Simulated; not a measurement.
**Bands of SiOs**

```xyz
2
Lattice="2.9378 0.0000 0.0000 0.0000 2.9378 0.0000 0.0000 0.0000 2.9378" Properties=species:S:1:pos:R:3 pbc="T T T"
Si    1.4689    1.4689    1.4689
Os    0.0000    0.0000    0.0000
```

Atoms are numbered in the order listed.

The cell is the one relaxed in the Materials Project (mp-10015), not relaxed further here; entries there can be hypothetical.

No spin–orbit coupling, which matters for the heavy atoms here.

Computed with an electronic-structure code, DFT, PBEsol, all-electron LAPW, scalar-relativistic.

Sampling and basis: a Γ-centred 11×11×11 k mesh, Fermi–Dirac smearing of 0.03 eV, basis error target 0.5 meV/atom, no spin polarisation.

Points in fractions of the reciprocal vectors of this cell: Γ (0, 0, 0), X (0, 0.5, 0), M (0.5, 0.5, 0), R (0.5, 0.5, 0.5). The path joins them by straight lines in the order Γ–X–M–Γ–R–X–R–M; legs that retrace an earlier one aren't tabulated. Energies are in eV from the Fermi level.

Question: List the levels at M between -14 and 7 eV.

Answer: -10.02, -5.57, -4.69 (×2), -2.60 (×2), 1.38, 3.62, 3.97, 5.43.

Question: List the levels at X between -14 and 7 eV.

Answer: -9.78, -9.58, -4.64, -3.62 (×2), -0.19, 1.58, 4.92.

Question: List the levels at R between -14 and 7 eV.

Answer: -7.67 (×3), -3.63, 1.53 (×2), 2.15 (×3).

Question: What is the band gap?

Answer: none: bands cross the Fermi level, a metal.

Timing: the run behind this (2 atoms in its input) took 25 s of wall time on one thread of Arm Neoverse V1, with a peak memory of 0.38 GiB. The command was `dft run input.yaml --threads 1 --pin off --max-ram 2048MiB --backend cpu --events-out ev --progress --plain --runs-dir out`. The host was shared, and the program was a development build.
